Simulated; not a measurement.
**One structure type, 3 elements: K3H5Pt, Rb3H5Pt, Cs3H5Pt**

Method: Kohn–Sham DFT, r2SCAN, plane waves and PAW, scalar-relativistic, 500 eV cutoff. The cells come from the Materials Project (computed, not necessarily observed phases), with the atoms as given. Spin–orbit coupling is left out, which moves gradients at and beside heavy atoms (Cs, Pt) by some per cent and at some sites by far more. All compounds take space group P4/mbm with the same Wyckoff sites and nearly the same cell shape, and differ in the element M (K, Rb, Cs). Sites are named by their Wyckoff letter. V_zz in 10²¹ V/m².

```csv
M,compound,source,cell edges (Å),first shell of Pt on d,Pt on d: V_zz (η),M on h: V_zz (η),M on a: V_zz (η)
K,K3H5Pt,MP,"7.360, 5.714",4 H at 1.65 Å,?,?,?
Rb,Rb3H5Pt,MP,"7.734, 5.955",4 H at 1.65 Å,71.1 (0.06),-2.64 (0.33),-2.04 (0.00)
Cs,Cs3H5Pt,MP,"8.164, 6.247",4 H at 1.65 Å,70.6 (0.06),-4.07 (0.48),-2.85 (0.00)
```

Q: Estimate the values withheld for K3H5Pt.

A: Pt on d: 72.1 (0.05); K on h: -1.20 (0.20); K on a: -0.90 (0.00).

Time and hardware: 3 timed runs behind this (inputs of 18 atoms) took 29 s to 2 min of wall time each, on one thread of various Arm Neoverse and Intel Xeon processors. The hosts were shared, and the program was a development build.
